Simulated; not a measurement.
# KMnF3 (Pm-3m): notebook, part 2 of 2

### Step 3. Relaxation of cell and atoms, r2SCAN+U, collinear spin, ferromagnetic start

File input.yaml:

```yaml
crystal:
  lattice:
    - [4.1893, 0.0, 0.0]
    - [0.0, 4.1893, 0.0]
    - [0.0, 0.0, 4.1893]
  atoms:
    - { symbol: Mn, position: [0.0, 0.0, 0.0], spin: 4.0 }
    - { symbol: K, position: [0.5, 0.5, 0.5] }
    - { symbol: F, position: [0.0, 0.0, 0.5] }
    - { symbol: F, position: [0.0, 0.5, 0.0] }
    - { symbol: F, position: [0.5, 0.0, 0.0] }
hamiltonian:
  xc: r2scan
  pseudopotentials: { kind: paw }
  hubbard: { sites: [{ species: Mn, l: d, u_eff: 2.0 }] }
magnetization:
  spin_polarized: true
kpoints:
  mp_grid: { grid: [6, 6, 6] }
scf:
  occupations: { method: fermi_dirac, width: 0.05 }
output:
  forces: true
  stress: true
  eigenvalues: true
  write_density: true
  write_potential: true
  elf: true
  volumetric_format: npy
relax:
  f_tol: 0.01
  max_steps: 40
  cell: { stress_tol: 0.05 }
```

Potentials or basis: built-in PAW.

On the command line:

```console
dft run input.yaml --threads 2 --pin off --max-ram 5632MiB --backend cpu --events-out ev --progress --plain --runs-dir out
```

Log:

```text
Warning: RAYON_NUM_THREADS=2 ignored (pool sized by the plan → 2); use --threads N
Mn: projections on atomic orbitals take those of the free atom [Ne] 3s2 3p6 3d5 4s2, of charge +0.00 (hamiltonian.pseudopotentials.projection_atoms); the dataset's partial waves leave at most 9.0e-7 of an orbital's norm unspanned inside its sphere
K: projections on atomic orbitals take those of the free atom [Ne] 3s2 3p6 4s1, of charge +0.00 (hamiltonian.pseudopotentials.projection_atoms); the dataset's partial waves leave at most 2.3e-7 of an orbital's norm unspanned inside its sphere
F: projections on atomic orbitals take those of the free atom [He] 2s2 2p5, of charge +0.00 (hamiltonian.pseudopotentials.projection_atoms); the dataset's partial waves leave at most 1.6e-8 of an orbital's norm unspanned inside its sphere
Engine: dft, x86_64-unknown-linux-gnu
Pseudopotentials: kind: paw
Pseudopotential: Mn, paw, valence charge 15, recommended cutoff 500 eV (meta_gga), Mn.paw
Pseudopotential: K, paw, valence charge 9, recommended cutoff 500 eV (meta_gga), K.paw
Pseudopotential: F, paw, valence charge 7, recommended cutoff 500 eV (meta_gga), F.paw
Functional definition: r2SCAN
[... 222 lines left out ...]
  k-point 19 ↓: bands = ["-71.3797", "-38.9417", "-38.9417", "-38.9417", "-24.7809", "-18.4206", "-18.4206", "-18.4206", "-7.6179", "-7.6179", "-7.6179", "-1.0813", "0.5145", "0.5145", "0.5743", "0.5743", "0.5743", "2.0962", "2.0962", "2.0962", "11.4464", "11.4464", "11.4464", "12.9599", "12.9599", "13.0578", "13.0578", "13.0578", "15.8907", "16.3006"]
--- Relaxed structure (3 steps of the walk, 3 accepted, 1 SCFs on fresh bases) ---
  F+E_penalty+E_count = -7881.75791165 eV   max|allowed force component| = 2.294e-30 eV/Å   (the final SCF, on the basis selected at the relaxed cell)
  cell:  # Å, volume = 74.0039 Å³
    - [4.198410094485692, 5.416677968589101e-35, -8.827178911774831e-35]
    - [3.751551037504303e-34, 4.198410094485692, -8.024708101613482e-36]
    - [-8.827178911774831e-35, 0.0, 4.198410094485692]
  atoms:
    - { symbol: Mn, position: [5.746574441353837e-37, 1.4965037604384026e-37, -5.387413538249329e-38] }
    - { symbol: K, position: [0.5, 0.5, 0.5] }
    - { symbol: F, position: [8.140980458164091e-37, 8.979022562146096e-38, 0.5] }
    - { symbol: F, position: [5.746574441192046e-37, 0.5, -1.1373428580748556e-37] }
    - { symbol: F, position: [0.5, 1.1972030081740574e-37, -1.1373428580748406e-37] }
```

rho_z.tsv:

```text
# z_ang	rho[e/angstrom^3]	rho_spin[e/angstrom^3]
# format = dft-planar-average/11
# lattice	4.198410094	0.000000000	-0.000000000
# lattice	0.000000000	4.198410094	-0.000000000
# lattice	-0.000000000	0.000000000	4.198410094
# sites	5
# site	25	0.000000000	0.000000000	-0.000000000
# site	19	2.099205047	2.099205047	2.099205047
# site	9	-0.000000000	0.000000000	2.099205047
# site	9	0.000000000	2.099205047	-0.000000000
# site	9	2.099205047	0.000000000	-0.000000000
0.000000	1.970655e0	3.338735e-1
0.131200	1.805039e0	3.039038e-1
0.262401	1.389120e0	2.318528e-1
0.393601	9.099483e-1	1.534110e-1
0.524801	5.302164e-1	9.283526e-2
0.656002	2.975920e-1	5.427655e-2
[... 24 lines left out ...]
3.936009	1.389120e0	2.318528e-1
4.067210	1.805039e0	3.039038e-1
```

v_z.tsv:

```text
# z_ang	v_es[eV]	v_tot_up[eV]	v_tot_dn[eV]
# format = dft-planar-average/11
# xc	r2scan
# density_cutoff_ev	2000
# datasets	Mn=:simpson_from_first_knot:soft:shift=0	K=:simpson_from_first_knot:soft:shift=0	F=:simpson_from_first_knot:soft:shift=0
# lattice	4.198410094	0.000000000	-0.000000000
# lattice	0.000000000	4.198410094	-0.000000000
# lattice	-0.000000000	0.000000000	4.198410094
# sites	5
# site	25	0.000000000	0.000000000	-0.000000000
# site	19	2.099205047	2.099205047	2.099205047
# site	9	-0.000000000	0.000000000	2.099205047
# site	9	0.000000000	2.099205047	-0.000000000
# site	9	2.099205047	0.000000000	-0.000000000
0.000000	-3.640387e0	-1.760491e1	-1.702820e1
0.131200	-3.189072e0	-1.701602e1	-1.642094e1
0.262401	-1.803417e0	-1.500319e1	-1.432844e1
0.393601	3.860704e-1	-1.180455e1	-1.105218e1
0.524801	3.045479e0	-7.796652e0	-6.998024e0
0.656002	5.603809e0	-3.885099e0	-3.010018e0
[... 24 lines left out ...]
3.936009	-1.803417e0	-1.500319e1	-1.432844e1
4.067210	-3.189072e0	-1.701602e1	-1.642094e1
```

Wall time 20 s (2 threads of Intel Xeon 6975P-C (Granite Rapids), shared host); peak memory 0.67 GiB.

Results:

```yaml
Free_energy: -7881.7579 eV
Relaxed_volume: 14.80 Å³/atom
Relaxed_cell: a = 4.198 Å, b = 4.198 Å, c = 4.198 Å, α = 90.00°, β = 90.00°, γ = 90.00°
Space_group_after_relaxing_to_0.05_Å: Pm-3m (No. 221)
Energy_gained_by_relaxing: 0.1 meV/atom
Ionic_steps: 5
Pressure_after_relaxing: 0.0 GPa
Band_gap_on_the_k_mesh: 2.77 eV, indirect (least direct gap 5.00 eV)
Net_moment: 5.00 μB per cell
Absolute_moment: 5.01 μB per cell
Site_moments: Mn +4.26; K -0.00; F +0.06 μB
```

Step by step:
```csv
step,energy change (eV),largest force (eV/Å),volume (Å³)
1,0.0000,0.0000,73.52
2,-0.0004,0.0000,73.84
3,-0.0003,0.0000,74.00
4,-0.0007,0.0000,74.00
5,-0.0007,0.0000,74.00
```

Final structure:
```
Mn K F
1.0
     4.19841    0.00000    0.00000
     0.00000    4.19841    0.00000
     0.00000    0.00000    4.19841
Mn K F
1 1 3
Cartesian
  0.0000 0.0000 0.0000
  2.0992 2.0992 2.0992
  0.0000 0.0000 2.0992
  0.0000 2.0992 0.0000
  2.0992 0.0000 0.0000
```

Eigenvalues of the final occupation matrices:
| site | spin | trace | eigenvalues |
| --- | --- | --- | --- |
| site 1 | 1 | 4.99 | 0.99 0.99 1.00 1.00 1.00 |
| site 1 | 2 | 0.21 | 0.03 0.03 0.03 0.07 0.07 |

Caveat: the magnetic or orbital state may not be the lowest; the plane-wave basis is chosen anew once the cell has moved, so the energies of steps on either side of that aren't comparable; a cell with one magnetic atom can't hold antiferromagnetic order, which such compounds often take; the PAW data sets come from PBE, with cores solved anew for the run's functional, which leaves a small shift of forces and pressure.

### Step 4. Relaxation of cell and atoms, r2SCAN+U, collinear spin, ferromagnetic start

input.yaml, as its differences from that of step 3:

```diff
@@ -14,3 +14,3 @@
   pseudopotentials: { kind: paw }
-  hubbard: { sites: [{ species: Mn, l: d, u_eff: 2.0 }] }
+  hubbard: { sites: [{ species: Mn, l: d, u_eff: 3.0 }] }
 magnetization:
@@ -25,6 +25,2 @@
   eigenvalues: true
-  write_density: true
-  write_potential: true
-  elf: true
-  volumetric_format: npy
 relax:
```

On the command line:

```console
dft run input.yaml --threads 2 --pin off --max-ram 5632MiB --backend cpu --events-out ev --progress --plain --runs-dir out
```

Wall time 20 s (2 threads of Intel Xeon 6975P-C (Granite Rapids), shared host); peak memory 0.66 GiB.

Results (log left out):

```
Free energy                            : -7881.6525 eV
Relaxed volume                         : 14.86 Å³/atom
Relaxed cell                           : a = 4.204 Å, b = 4.204 Å, c = 4.204 Å, α = 90.00°, β = 90.00°, γ = 90.00°
Space group after relaxing (to 0.05 Å) : Pm-3m (No. 221)
Energy gained by relaxing              : 0.4 meV/atom
Ionic steps                            : 5
Pressure after relaxing                : 0.0 GPa
Band gap on the k mesh                 : 3.10 eV, indirect (least direct gap 5.69 eV)
Net moment                             : 5.00 μB per cell
Absolute moment                        : 5.01 μB per cell
Site moments                           : Mn +4.27; K -0.00; F +0.05 μB
```

Step by step:
```tsv
step	energy change (eV)	largest force (eV/Å)	volume (Å³)
1	0.0000	0.0000	73.52
2	-0.0012	0.0000	74.04
3	-0.0012	0.0000	74.31
4	-0.0018	0.0000	74.31
5	-0.0018	0.0000	74.31
```

Final structure:
```
CELL_PARAMETERS angstrom
4.20419 0.00000 0.00000
0.00000 4.20419 0.00000
0.00000 0.00000 4.20419
ATOMIC_POSITIONS crystal
Mn 0.00000 0.00000 0.00000
K 0.50000 0.50000 0.50000
F 0.00000 0.00000 0.50000
F 0.00000 0.50000 0.00000
F 0.50000 0.00000 0.00000
```

Levels at points of the mesh, in eV from the valence-band top:
Spin up:
| k point | band 22 | band 23 | band 24 | band 25 | band 26 | band 27 | band 28 | band 29 |
| --- | --- | --- | --- | --- | --- | --- | --- | --- |
| (0.00, 0.00, 0.00) | -3.33 | -3.33 | -2.68 | -2.68 | 3.10 | 6.96 | 6.96 | 9.38 |
| (0.00, 0.00, -0.50) | -2.68 | -2.41 | -2.41 | -1.23 | 6.06 | 6.26 | 7.80 | 9.24 |
| (0.00, -0.50, -0.50) | -2.42 | -2.15 | -2.05 | 0.00 | 7.07 | 8.11 | 8.40 | 8.40 |
| (-0.50, -0.50, -0.50) | -2.11 | -2.11 | 0.00 | 0.00 | 6.98 | 6.98 | 6.98 | 10.05 |
Spin down:
| k point | band 16 | band 17 | band 18 | band 19 | band 20 | band 21 | band 22 | band 23 | band 24 | band 25 |
| --- | --- | --- | --- | --- | --- | --- | --- | --- | --- | --- |
| (0.00, 0.00, 0.00) | -4.09 | -4.09 | -3.91 | -3.91 | -3.91 | 3.82 | 5.26 | 5.26 | 5.26 | 6.05 |
| (0.00, 0.00, -0.50) | -4.34 | -4.34 | -4.26 | -4.03 | -4.03 | 5.37 | 5.78 | 5.78 | 6.02 | 6.13 |
| (0.00, -0.50, -0.50) | -4.44 | -4.44 | -4.33 | -4.33 | -3.60 | 5.76 | 5.76 | 6.08 | 6.13 | 7.58 |
| (-0.50, -0.50, -0.50) | -5.08 | -5.08 | -3.58 | -3.58 | -3.58 | 6.15 | 6.15 | 6.15 | 7.35 | 7.35 |

Eigenvalues of the final occupation matrices:
| site | spin | trace | eigenvalues |
| --- | --- | --- | --- |
| site 1 | 1 | 4.99 | 0.99 0.99 1.00 1.00 1.00 |
| site 1 | 2 | 0.20 | 0.02 0.02 0.02 0.06 0.06 |

Caveat: the magnetic or orbital state may not be the lowest; the plane-wave basis is chosen anew once the cell has moved, so the energies of steps on either side of that aren't comparable; a cell with one magnetic atom can't hold antiferromagnetic order, which such compounds often take; the PAW data sets come from PBE, with cores solved anew for the run's functional, which leaves a small shift of forces and pressure. The state reached can hang on the start; a lower one may exist.

### Step 5. Summary

```tsv
U	gap on the mesh (eV)	pressure (GPa)	moment (μB)	relaxed volume (Å³/atom)
Mn d U = 1 eV	2.41	0.0	5.00	14.74
Mn d U = 2 eV	2.77	0.0	5.00	14.80
Mn d U = 3 eV	3.10	0.0	5.00	14.86
```

Alike in all rows: task relaxation of cell and atoms; level r2SCAN+U; potentials or basis built-in PAW; spin collinear, ferromagnetic start; cell relaxed; k mesh 6 × 6 × 6; cutoff (eV) 500; smearing fermi-dirac 0.05 eV.

Caveats: the magnetic or orbital state may not be the lowest; the plane-wave basis is chosen anew once the cell has moved, so the energies of steps on either side of that aren't comparable; a cell with one magnetic atom can't hold antiferromagnetic order, which such compounds often take; the PAW data sets come from PBE, with cores solved anew for the run's functional, which leaves a small shift of forces and pressure.

Total energies depend on the potentials used, so only differences within one code and one set of settings carry meaning.

### Step 6. How close it comes

Step 2. The cell as given is a measured one (14.70 Å³/atom); r2SCAN+U puts the equilibrium volume +0.2 % from it, thermal expansion not counted.

Step 3. The cell as given is a measured one (14.70 Å³/atom); r2SCAN+U puts the equilibrium volume +0.7 % from it, thermal expansion not counted.

Step 4. The cell as given is a measured one (14.70 Å³/atom); r2SCAN+U puts the equilibrium volume +1.1 % from it, thermal expansion not counted.
